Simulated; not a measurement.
6 insulators and semiconductors (one withheld from the table), relaxed with r2SCAN and computed in a PAW code, in order of their electronic dielectric constant. Computed values for non-magnetic cells; some structures come from databases, others from prototypes and may be hypothetical.

```
           solid  mean ε∞, r2SCAN  gap, r2SCAN (eV)  gap, HSE06 (eV)  gap, PBE0 (eV)  PBE0 − HSE06 (eV)
KCl (zincblende)              1.9              5.35             6.02            6.77              +0.75
  KH (NiAs type)              2.6              3.91             4.48            5.21              +0.73
  Al2HgTe4 (I-4)              8.2              1.55             1.92            2.54              +0.62
 AlAs (wurtzite)              8.2              2.13             2.41            3.05              +0.64
     FeS2 (Pa-3)             15.1              0.91             2.23            2.96              +0.73
```

Question: LaBr3 (P6_3/m) has a = 8.077 Å, c = 4.510 Å and an r2SCAN gap of 3.54 eV. Estimate its row.

Answer:
```tsv
solid	mean ε∞, r2SCAN	gap, r2SCAN (eV)	gap, HSE06 (eV)	gap, PBE0 (eV)	PBE0 − HSE06 (eV)
LaBr3 (P6_3/m)	4.1	3.54	4.63	5.36	+0.73
```

HSE06 opens the r2SCAN gap by 0.27 to 1.32 eV; the correlation with 1/ε∞ is -0.12, and six solids can't settle a trend.

Spin-orbit coupling is left out; in compounds of Pb, Bi, Tl or Hg it can lower a gap by up to about 1 eV, split its edges or invert the bands.

The meshes of the hybrids are coarse, so their gaps aren't converged to the digits shown.

For a response run the program warns that the ground state's bands aren't all converged, so ε∞ carries an extra error.

Time and hardware: 46 timed runs behind this (inputs of 2 to 12 atoms) took 3.2 s to 3.7 min of wall time each (median 39 s), on 2 to 8 threads of various AMD EPYC, Arm Neoverse and Intel Xeon processors (where recorded), plus one NVIDIA H100 GPU for 6 of the runs. Some hosts were shared, so the times are rough. The program was a development build.
